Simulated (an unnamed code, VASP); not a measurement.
This is a calculation of HfO2 for VASP 6.6.1.

Contents of INCAR:

```
  PREC = Accurate
  ENCUT = 520
  EDIFF = 1E-6
  ISMEAR = -1
  SIGMA = 0.05
  LREAL = F
  LASPH = T
  NELM = 80
  ALGO = Fast
  ISIF = 2
  LWAVE = F
  LCHARG = F
  LMAXMIX = 4
  GGA = PE
```

Contents of KPOINTS:

```
Automatic mesh
0
Gamma
  6 6 8
```

POSCAR

```
HfO2
1.0
    4.8135329900      0.0000000000      0.0000000000
    0.0000000000      4.8135329900      0.0000000000
    0.0000000000      0.0000000000      3.2054154100
Hf O
2 4
Direct
    0.5000000000      0.5000000000      0.5000000000
    0.0000000000      0.0000000000      0.0000000000
    0.8050448800      0.1949551200      0.5000000000
    0.6949551200      0.6949551200      0.0000000000
    0.3050448800      0.3050448800      0.0000000000
    0.1949551200      0.8050448800      0.5000000000
```

File KPOINTS_OPT:

```
path GXMGZRAZ,XR,MA
10
line-mode
reciprocal
 0.0000000000  0.0000000000  0.0000000000  G
 0.0000000000  0.5000000000  0.0000000000  X

 0.0000000000  0.5000000000  0.0000000000  X
 0.5000000000  0.5000000000  0.0000000000  M

 0.5000000000  0.5000000000  0.0000000000  M
 0.0000000000  0.0000000000  0.0000000000  G

 0.0000000000  0.0000000000  0.0000000000  G
 0.0000000000  0.0000000000  0.5000000000  Z

 0.0000000000  0.0000000000  0.5000000000  Z
 0.0000000000  0.5000000000  0.5000000000  R

 0.0000000000  0.5000000000  0.5000000000  R
 0.5000000000  0.5000000000  0.5000000000  A

 0.5000000000  0.5000000000  0.5000000000  A
 0.0000000000  0.0000000000  0.5000000000  Z

 0.0000000000  0.5000000000  0.0000000000  X
 0.0000000000  0.5000000000  0.5000000000  R

 0.5000000000  0.5000000000  0.0000000000  M
 0.5000000000  0.5000000000  0.5000000000  A
```

Potentials or basis: VASP PAW PBE potentials, release 64 (Hf_pv, O).

Command:

```bash
$ cat potpaw_PBE.64/Hf_pv/POTCAR potpaw_PBE.64/O/POTCAR > POTCAR
$ mpirun -np 1 vasp_std > vasp.out
```

Question: Translate it to the unnamed code. Potentials there: unnamed-code PAW.

Answer: As run (the cutoff follows the program's own potentials):

The input input.yaml:

```yaml
crystal:
  lattice:
    - [4.81353299, 0.0, 0.0]
    - [0.0, 4.81353299, 0.0]
    - [0.0, 0.0, 3.20541541]
  atoms:
    - { symbol: Hf, position: [0.5, 0.5, 0.5] }
    - { symbol: Hf, position: [0.0, 0.0, 0.0] }
    - { symbol: O, position: [0.80504488, 0.19495512, 0.5] }
    - { symbol: O, position: [0.69495512, 0.69495512, 0.0] }
    - { symbol: O, position: [0.30504488, 0.30504488, 0.0] }
    - { symbol: O, position: [0.19495512, 0.80504488, 0.5] }
hamiltonian:
  xc: pbe
  pseudopotentials: { kind: paw }
kpoints:
  mp_grid: { grid: [6, 6, 8] }
  band_path:
    path:
      - [[0.0, 0.0, 0.0], [0.0, 0.5, 0.0], [0.5, 0.5, 0.0], [0.0, 0.0, 0.0], [0.0, 0.0, 0.5], [0.0, 0.5, 0.5], [0.5, 0.5, 0.5], [0.0, 0.0, 0.5]]
      - [[0.0, 0.5, 0.0], [0.0, 0.5, 0.5]]
      - [[0.5, 0.5, 0.0], [0.5, 0.5, 0.5]]
    npoints: 14
scf:
  occupations: { method: fermi_dirac, width: 0.05 }
  n_extra_bands: 15
output:
  forces: true
  stress: true
  eigenvalues: true
  fatbands: false
```

Potentials or basis: unnamed-code PAW.

Launch:

```sh
$ dft run input.yaml --threads 2 --pin off --max-ram 5632MiB --backend cpu --events-out ev --progress --plain --runs-dir out
```

Both were run:

|  | VASP | unnamed code | unnamed code less VASP |
| --- | --- | --- | --- |
| gap on the k mesh at the Fermi level (eV) | 3.98 | 4.04 | +0.058 |
| least direct gap on the mesh (eV) | 3.98 | 4.04 | +0.058 |
| gap along the band path (eV) | 3.98 | 4.04 | +0.059 |
| pressure (GPa) | 5.6 | 8.5 | +2.95 |
| largest component of the traceless stress (GPa) | 0.30 | 0.79 | +0.493 |
| rms of the force components (eV/Å) | 0.014 | 0.038 | +0.0238 |

Atom by atom the forces differ by 0.024 eV/Å (rms over components). The two sets of potentials don't hold the same shells in valence.

Caveats: spin-orbit coupling is left out, which moves the levels of the heavy elements; the pressure holds a Pulay correction of +0.7 GPa for the finite cutoff (unnamed code). PBE gaps usually lie below the measured ones, often by a third to a half.

Cost of the runs:

|  | VASP | unnamed code |
| --- | --- | --- |
| wall time | not given | 21 s |
| run on | 1 core | 2 threads |
| processor | AMD EPYC 7R43 (Zen 3) | Arm Neoverse N1 |
| launch command | `mpirun -np 1 vasp_std > vasp.out` | `dft run input.yaml --threads 2 --pin off --max-ram 5632MiB --backend cpu --events-out ev --progress --plain --runs-dir out` |

Each run was timed once on a host shared with other jobs, which can slow it. A time includes anything else that the run computed. The unnamed code was a development build.
